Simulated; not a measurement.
A run of the program is set up as follows.

input.yaml

```yaml
crystal:
  lattice:
    - [0.0, 2.179, 2.179]
    - [2.179, 0.0, 2.179]
    - [2.179, 2.179, 0.0]
  atoms:
    - { symbol: Si, position: [0.0, 0.0, 0.0] }
    - { symbol: C, position: [0.75, 0.75, 0.75] }
hamiltonian:
  xc: pbe
  pseudopotentials: { kind: paw }
kpoints:
  mp_grid: { grid: [10, 10, 10] }
scf:
  occupations: { method: gaussian, width: 0.022 }
output:
  forces: true
  stress: true
  eigenvalues: true
```

Potentials or basis: built-in PAW.

The run is started by

```bash
$ dft run input.yaml --threads 2 --pin off --max-ram 5632MiB --backend cpu --events-out ev --progress --plain --runs-dir out
```

Q: Predict the pressure.

A: 3.3 GPa.

Q: What does it give for the band gap on the k mesh?

A: 1.36 eV, indirect (least direct gap 4.55 eV).

**Measured values to compare with.**

From “Insight into the structural, elastic and electronic properties of a new orthorhombic 6O-SiC polytype”, 2020, pmc:7200658, for a bulk crystal of SiC: band gap 2.4 eV (indirect).

Measured gap of SiC: 2.4 eV (indirect; quoted in “Insight into the structural, elastic and electronic properties of a new orthorhombic 6O-SiC polytype”, 2020, pmc:7200658). This calculation gives 1.36 eV (-1.04 eV). The value is that of PBE on a finite k mesh, which can miss the band edges, without temperature or zero-point motion. Semilocal functionals fall short of measured gaps as a rule.

Cost: the PBE single point behind this (2 atoms in its input) took 1 s on 2 threads of Intel Xeon at 2.7 GHz, with a peak memory of 0.3 GiB. The host was shared, so the time is rough. The program was a development build.
